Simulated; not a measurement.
Pa: settings compared

The input file (plane waves):

```yaml
crystal:
  lattice:
    - [-1.980024, 1.980024, 1.633457]
    - [1.980024, -1.980024, 1.633457]
    - [1.980024, 1.980024, -1.633457]
  atoms:
    - { symbol: Pa, position: [0.0, 0.0, 0.0] }
  symmetry: { tolerance: 0.0003 }
kpoints:
  mp_grid: { grid: [7, 7, 7], shift: [0, 0, 0] }
magnetization:
  spin_polarized: false
scf:
  occupations: { method: fermi_dirac }
hamiltonian:
  pseudopotentials: { kind: paw }
  xc: pbe
basis:
  ecutwfc: 420
output:
  forces: true
  stress: true
  eigenvalues: true
  write_density: true
  write_potential: true
  elf: true
  volumetric_format: npy
```

Run with:

```bash
dft run input.yaml --threads 1 --pin off --max-ram 2560MiB --backend cpu --events-out ev --progress --plain --runs-dir out
```

Origin of the cell: a database entry, scaled a little.

The smearing width isn't typed, so it takes its default of 0.1 eV.

Output of this run (shortened):

```
band count auto-derived: 16 (N_el = 13.0; filled up to band 7; 11 by the electrons, moments and atoms)
Pseudopotentials: kind: paw
Pseudopotential: Pa, paw, valence charge 13, recommended cutoff 420 eV (normal), Pa.paw
Functional definition: PBE
  exchange = pbe_x(kappa = kappa, mu = beta*pi^2/3)
  correlation = pbe_c(beta = beta)
Crystal: 1 atoms, lattice volume = 25.616 Å³
Basis set: ecut = 420 eV, 529 PW (Γ), exchange–correlation on 48×48×48 points (8 copies of the dense FFT grid, shifted against one another)
Bands: 16, of which v1, the nominal top of the filled ones, is band 7 counted from 1 (6 counted from 0)
Symmetry: 16 space group operations
Space group: I4/mmm (ITA 139), of the structure as read, at distance tolerance 8.8e-4 Å
k-points: 40 of 343
[… 2 lines left out …]
Initial density: superposition of atomic densities (neutral atoms: chi_scale 0, normalization atom), corrected by the library's trained network
Functional: x = pbe(κ = 0.804, μ = 0.219515), c = pbe(β = 0.066725)
SCF iter   1: F=—  HF=-13647.851368 eV  Δρ=1.07e-2  dr2=1.04e-2
SCF iter   2: F=—  HF=-13647.854356 eV  Δρ=6.00e-3  dr2=3.08e-3
SCF iter   3: F=—  HF=-13647.856180 eV  Δρ=6.79e-4  dr2=8.23e-5
SCF iter   4: F=—  HF=-13647.856172 eV  Δρ=1.42e-4  dr2=3.70e-6
SCF iter   5: F=-13647.856172 eV  HF=-13647.856172 eV  Δρ=1.76e-5  dr2=4.91e-8
SCF iter   6: F=-13647.856172 eV  HF=-13647.856172 eV  Δρ=1.56e-6  dr2=2.51e-10
SCF 1 converged in 6 iterations: F = -13647.856172 eV  dr2 = 2.51e-10
SCF converged after 6 iterations
Free energy (F): -13647.856172 eV
Harris-Foulkes:  -13647.856172 eV  (|F-HF|=2.24e-10)
Internal energy: -13647.769830 eV  (E = F + TS)
E sigma→0 (E₀):  -13647.813001 eV
Entropy (-TS):   -0.086343 eV (-86.343 meV/atom)
Fermi energy:    19.592471 eV
--- Per-component energies (eV) ---
  E_band       = 55.223336
  E_kinetic    = 250.502347
  E_local      = -298.403376  (includes V_loc(G=0)·N_el)
  E_nonlocal   = 190.418404
  E_hartree    = 96.579989
  E_xc         = -235.916793
  E_vxc        = -179.621759  (∫ρ·V_xc dr)
  E_paw        = -12460.479307  (= ΣΔE_a)
  E_vpaw       = -100.832033  (= ΣTr[D̂ρ^β])
  E_aug_tail   = 0.000004  (compensation charges beyond the density's cutoff)
  E_ewald      = -1190.471098
  E_smearing   = -0.086343  (= −TS)
  Σ components = -13647.856172   (vs F -13647.856172, Δ=0.00e0)
--- Forces (eV/Å), atoms counted from 1 ---
  atom   1  Pa    -0.000000     0.000000    -0.000000
  max |Σ_I F_I| component: 0.0 eV/Å
--- Stress (GPa, compression-positive) ---
       -2.961669       0.000000       0.000000
        0.000000      -2.961669       0.000000
        0.000000       0.000000      -6.176635
  P = ⅓ Tr σ = -4.0333 GPa (-40.333 kbar)
```

The same input was run again with these changes:

1. `kpoints.mp_grid.grid` [7, 7, 7] → [9, 9, 9]; `basis.xc_grid` default → 3
2. `scf.occupations.method` fermi_dirac → tetrahedron
3. `scf.mixing.preconditioner` default → kerker; `scf.occupations.method` fermi_dirac → cold; `scf.occupations.width` default → 0.01; `kpoints.mp_grid.shift` [0, 0, 0] → [0.5, 0.5, 0.5]
4. `basis.xc_grid` default → 2; `hamiltonian.hubbard` default → { sites: [{ species: Pa, l: f, u_eff: 2.0 }], double_counting: fll }; `scf.convergence.dr2_threshold` default → 1.0e-11

| run | end | SCF iterations | P (GPa) | max force component (eV/Å) | moment (μB) | ΔE(σ→0) (meV/atom) |
| --- | --- | --- | --- | --- | --- | --- |
| base | converged | 6 | -4.03 | 0.000 | – | 0 |
| 1 | converged | 6 | -2.36 | 0.000 | – | 24.46 |
| 2 | converged | 7 | -4.16 | 0.000 | – | -13.95 |
| 3 | converged | 5 | -3.24 | 0.000 | – | 55.81 |
| 4 | converged | 13 | 1.05 | 0.000 | – | – |

Energies are compared only where functional, datasets, charge and starting cell are the same.

Caveats of the base run: no moments, though an odd count or open d shells may carry them; no spin-orbit coupling, though heavy elements are present; the k mesh is coarse if the cell is a metal.

Run 2: forces and stress under tetrahedra may miss the slope of the energy.

The base run took 1.5 s on 1 thread of Arm Neoverse V1, on a shared host, peak memory 0.28 GiB, from the program's own first density.
